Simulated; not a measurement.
**Debugging a calculation of Al2Ru**

Someone meant to compute Al2Ru with PBEsol, plane waves and PAW and wrote this input.

```yaml
crystal:
  lattice:
    - [0.0, 3.9898374997, 4.3915250777]
    - [2.3524746913, 0.0, 4.3915250777]
    - [2.3524746913, 3.9898374997, 0.0]
  atoms:
    - { symbol: Al, position: [0.07906103, 0.42093897, 0.07906103] }
    - { symbol: Al, position: [0.42093897, 0.07906103, 0.42093897] }
    - { symbol: Al, position: [0.17093897, 0.82906103, 0.17093897] }
    - { symbol: Al, position: [0.82906103, 0.17093897, 0.82906103] }
    - { symbol: Ru, position: [0.75, 0.75, 0.75] }
    - { symbol: Ru, position: [0.5, 0.5, 0.5] }
basis:
  ecutwfc: 420
kpoints:
  mp_grid: { grid: [10, 10, 10] }
hamiltonian:
  xc: optb88
scf:
  occupations: { method: gaussian, width: 0.01 }
output:
  forces: true
  stress: true
  eigenvalues: true
```

Command:

```bash
dft run input.yaml --threads 1 --pin off --max-ram 2560MiB --backend cpu --events-out ev --progress --plain --runs-dir out
```

Output, shortened:

```text
Error: YAML parse error: error: line 18 column 7: hamiltonian.xc: unknown variant `optb88`, expected one of `lda`, `lda-pw`, `pw92`, `pbe`, `pbesol`, `rpbe`, `revpbe`, `blyp`, `pbe0`, `revpbe0`, `b3lyp`, `b3lyp5`, `hse06`, `wpbeh`, `hiss`, `lc_wpbe`, `cam_b3lyp`, `hf`, `r2scan`, `r2scanh`, `r2scan0`, `r2scan50`
  --> <input>:18:7
   |
16 |   mp_grid: { grid: [10, 10, 10] }
17 | hamiltonian:
18 |   xc: optb88
   |       ^ hamiltonian.xc: unknown variant `optb88`, expected one of `lda`, `lda-pw`, `pw92`, `pbe`, `pbesol`, `rpbe`, `revpbe`, `blyp`, `pbe0`, `revpbe0`, `b3lyp`, `b3lyp5`, `hse06`, `wpbeh`, `hiss`, `lc_wpbe`, `cam_b3lyp`, `hf`, `r2scan`, `r2scanh`, `r2scan0`, `r2scan50`
19 | scf:
20 |   occupations: { method: gaussian, width: 0.01 }
   |
```

Question: Name the fault and the cure.

Answer: The fault is a functional's name that the program doesn't know. The name isn't in the program's list. The cure is a listed name.

Fix:

```diff
 hamiltonian:
-  xc: optb88
+  xc: pbesol
```

Result of the mended run: a pressure of -0.53 GPa, a largest force of 0.015 eV/Å.

Time of the mended run: 25 s on 1 thread of Intel(R) Xeon(R) Processor @ 2.70GHz (shared host), peak memory 0.57 GiB.